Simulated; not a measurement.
# ZrO₂: do the settings matter for the field gradients?

Cell: a Materials Project structure (computed, not necessarily an observed phase).

```cif
data_ZrO2
_symmetry_space_group_name_H-M 'Pbca'
_symmetry_Int_Tables_number 61
_cell_length_a 5.5540
_cell_length_b 9.9822
_cell_length_c 5.7836
_cell_angle_alpha 90.000
_cell_angle_beta 90.000
_cell_angle_gamma 90.000
loop_
_atom_site_label
_atom_site_type_symbol
_atom_site_symmetry_multiplicity
_atom_site_Wyckoff_symbol
_atom_site_fract_x
_atom_site_fract_y
_atom_site_fract_z
Zr Zr 8 c 0.1485 0.1298 0.9066
O9 O 8 c 0.8289 0.0152 0.8460
O11 O 8 c 0.4765 0.2318 0.8765
```

One atom of each set is listed.

Reference run. The numbers come from a DFT calculation (PBE, plane waves and PAW (field gradients read without the response of the frozen cores, which leaves them typically 4 to 6 % off), scalar-relativistic, 420 eV cutoff, Γ-centred 5×3×4 k-points, Fermi–Dirac smearing 0.02 eV).

(1) The input is changed as follows: `basis.ecutwfc`: not typed → 250 eV; `kpoints.mp_grid.grid`: [5, 3, 4] → [8, 4, 6]. What happens to V_zz (10²¹ V/m²) and η?

Answers

(1) 

| site | V_zz reference | η reference | V_zz changed | η changed |
| --- | --- | --- | --- | --- |
| Zr | 5.94 | 0.71 | 5.76 | 0.72 |
| O9 | 0.85 | 0.84 | 0.56 | 0.56 |
| O11 | -1.44 | 0.65 | -1.18 | 0.58 |

The largest change of V_zz is on O9, from 0.85 to 0.56. In per cent, |V_zz| changes by -3 on Zr, -34 to -18 on O (all sites that start above 0.5). Where |V_zz| stays above 0.1, η moves most on O9, from 0.84 to 0.56. SCF iterations: 7 and 8. New warnings: cutoff below recommended. In the changed run the cutoff of 250 eV lies below the one recommended for these PAW files, so its values aren't converged ones.

On the reference run: Without spin–orbit coupling (the program notes it for Zr) the gradients can shift by some per cent, and by up to a factor of two, as the program warns.

Run times: of two timed runs behind this (inputs of 24 atoms), the shorter took 56 s of wall time and the longer 88 s, on one thread of Intel Xeon Platinum 8259CL (Skylake/Cascade Lake). Launch command: `dft run input.yaml --threads 1 --pin off --max-ram 3072MiB --backend cpu --events-out ev --progress --plain --runs-dir out`. The hosts were shared, and the program was a development build.
